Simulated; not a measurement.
## LiCaGaF6, one structure, two calculations

Cell: a computed structure from the Materials Project (it need not be an observed phase), taken as it stands.

```cif
data_LiCaGaF6
_symmetry_space_group_name_H-M 'P-31c'
_symmetry_Int_Tables_number 163
_cell_length_a 5.1702
_cell_length_b 5.1702
_cell_length_c 9.8781
_cell_angle_alpha 90.000
_cell_angle_beta 90.000
_cell_angle_gamma 120.000
loop_
_atom_site_label
_atom_site_type_symbol
_atom_site_symmetry_multiplicity
_atom_site_Wyckoff_symbol
_atom_site_fract_x
_atom_site_fract_y
_atom_site_fract_z
Li Li 2 c 0.3333 0.6667 0.2500
Ca Ca 2 b 0.0000 0.0000 0.0000
Ga Ga 2 d 0.6667 0.3333 0.2500
F F 12 i 0.9809 0.3470 0.1403
```

One atom of each set is listed.

First run. Computed with an electronic-structure code: DFT, PBE, plane waves and PAW, scalar-relativistic, 420 eV cutoff, Γ-centred 5×5×2 k-points, Fermi–Dirac smearing 0.02 eV.

```csv
site,V_zz (10²¹ V/m²),η
Ca,-0.85,0.00
Ga,0.60,0.00
F,8.93,0.39
```

Second run. The same atoms and settings, except that the functional is r2SCAN and the cutoff is 500 eV.

(1) What does the second run give?

Results:

(1) 

```
site   V_zz     η  change of V_zz
  Ca  -0.85  0.00            0.00
  Ga   0.61  0.00           +0.01
   F   8.68  0.38           -0.25
```

The largest change of V_zz is on F, from 8.93 to 8.68. In per cent, |V_zz| changes by +1 on Ca, +1 on Ga, -3 on F (all sites that start above 0.5). Sites with |V_zz| of 0.02 or less aren't listed.

For the second run: At this cell the principal stresses reach 5 GPa in size with r2SCAN, which can matter for small gradients. The largest force is 0.4 eV/Å, so the atoms aren't at the calculated equilibrium and relaxing them would move these values.

Of two timed runs behind this (inputs of 18 atoms), the shorter needed 20 s of wall time and the longer 46 s, on one thread of Arm Neoverse V1. Launch command: `dft run input.yaml --threads 1 --pin off --max-ram 2560MiB --backend cpu --events-out ev --progress --plain --runs-dir out`. The hosts were shared, so the times are rough. The program was a development build.
